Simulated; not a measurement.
Field gradients of KAlH₄ from run to run

Cell of run 1: a computed structure from the Materials Project (it need not be an observed phase), taken as it stands.

Space group Pnma (No. 62); a = 8.7681, b = 5.7201, c = 7.2713 Å.

| site | Wyckoff | site symmetry | x | y | z |
| --- | --- | --- | --- | --- | --- |
| K | 4c | .m. | 0.8235 | 0.7500 | 0.8346 |
| Al | 4c | .m. | 0.5688 | 0.2500 | 0.8206 |
| H9 | 8d | 1 | 0.9221 | 0.9794 | 0.1892 |
| H17 | 4c | .m. | 0.7159 | 0.2500 | 0.9557 |
| H21 | 4c | .m. | 0.0900 | 0.7500 | 0.4340 |

One atom of each set is listed.

Relaxed positions (PBE, cell held):

K (0.8242, 0.7500, 0.8352)
Al (0.5703, 0.2500, 0.8206)
H9 (0.9201, 0.9799, 0.1876)
H17 (0.7178, 0.2500, 0.9570)
H21 (0.0900, 0.7500, 0.4333)

All runs are DFT with the program (plane waves and PAW, scalar-relativistic unless spin–orbit coupling is named, Γ-centred meshes, Fermi–Dirac smearing where given) in this cell.

Run 1: PBE, atoms as given; 420 eV, 3×5×4 k-points, smearing 0.02 eV.
Run 2: PBE, atoms relaxed; 420 eV, 3×5×4 k-points, smearing 0.02 eV.
Run 3: r2SCAN, at the relaxed atoms; 500 eV, 3×5×4 k-points, smearing 0.02 eV.
Run 4: LDA, at the relaxed atoms; 420 eV, 3×5×4 k-points, smearing 0.02 eV.

| run | K V_zz (η) | Al V_zz (η) | H9 V_zz (η) | H21 V_zz (η) |
| --- | --- | --- | --- | --- |
| 1 | -0.62 (0.56) | -0.35 (0.48) | 0.89 (0.04) | 1.02 (0.00) |
| 2 | -0.60 (0.64) | -0.38 (0.66) | 0.85 (0.04) | 0.99 (0.00) |
| 3 | ? | ? | ? | ? |
| 4 | -0.54 (0.62) | -0.38 (0.64) | 0.84 (0.04) | 0.98 (0.00) |

V_zz in 10²¹ V/m²; 4 of the 5 sets of like atoms are followed.

Problem. Estimate the row of run 3.

Solution. K: -0.68 (0.62); Al: -0.36 (0.65); H9: 0.85 (0.04); H21: 0.99 (0.00). It lies nearest to run 2, from whose tensors on these sites it differs by 0.09 at most (largest principal value of the difference, on K). Taken one at a time, the functional (between the two that differ most) moves the tensors on these sites by up to 0.14 (largest principal value of the change, on K), the positions of the atoms (as given or relaxed) by 0.06 (K).

With these PAW files V_zz is typically within 2 to 3 % of all-electron values, but misses above 10 % occur on Al.

Timing: 4 timed runs behind this (inputs of 24 atoms) needed 3.6 to 7.9 s of wall time each, on 4 threads of Intel Xeon 6975P-C (Granite Rapids). Launch command: `dft run input.yaml --threads 4 --pin off --max-ram 8192MiB --backend cpu --events-out ev --progress --plain --runs-dir out`. The hosts were shared with other jobs. The program was a development build.
